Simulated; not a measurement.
Write the native input for the program that does the following.

```
Task                : single point
Functional          : PBE
Potentials or basis : built-in PAW
Cutoff              : 420 eV (not typed: the program's choice for these potentials)
k mesh              : 6 × 6 × 8
Occupations         : gaussian, width 0.025 eV
Spin                : no spin polarisation
```

Crystal: TlBi2.

```xyz
3
Lattice="5.7087 0.0000 0.0000 -2.8543 4.9438 0.0000 0.0000 0.0000 3.3938" Properties=species:S:1:pos:R:3 pbc="T T T"
Bi    0.0000    3.2959    1.6969
Bi    2.8543    1.6479    1.6969
Tl    0.0000    0.0000    0.0000
```

The cell is a database's computed one.

One way to write it, as run:

input.yaml

```yaml
crystal:
  lattice:
    - [5.7086645028, 0.0, 0.0]
    - [-2.8543322514, 4.9438484811, 0.0]
    - [0.0, 0.0, 3.39375558]
  atoms:
    - { symbol: Bi, position: [0.3333333333, 0.6666666667, 0.5] }
    - { symbol: Bi, position: [0.6666666667, 0.3333333333, 0.5] }
    - { symbol: Tl, position: [0.0, 0.0, 0.0] }
hamiltonian:
  xc: pbe
  pseudopotentials: { kind: paw }
kpoints:
  mp_grid: { grid: [6, 6, 8] }
scf:
  occupations: { method: gaussian, width: 0.025 }
output:
  forces: true
  stress: true
  eigenvalues: true
```

Potentials or basis: built-in PAW.

The run is started by

```sh
$ dft run input.yaml --threads 2 --pin off --max-ram 5632MiB --backend cpu --events-out ev --progress --plain --runs-dir out
```

It gave:

```
Pressure               : 0.8 GPa
Band gap on the k mesh : none (metal or under the smearing width)
```

Caveat: spin-orbit coupling is left out, which moves the levels of the heavy elements.

It took 2.3 s on 2 threads of Arm Neoverse V2, with other jobs on the host, peak memory 0.39 GiB.
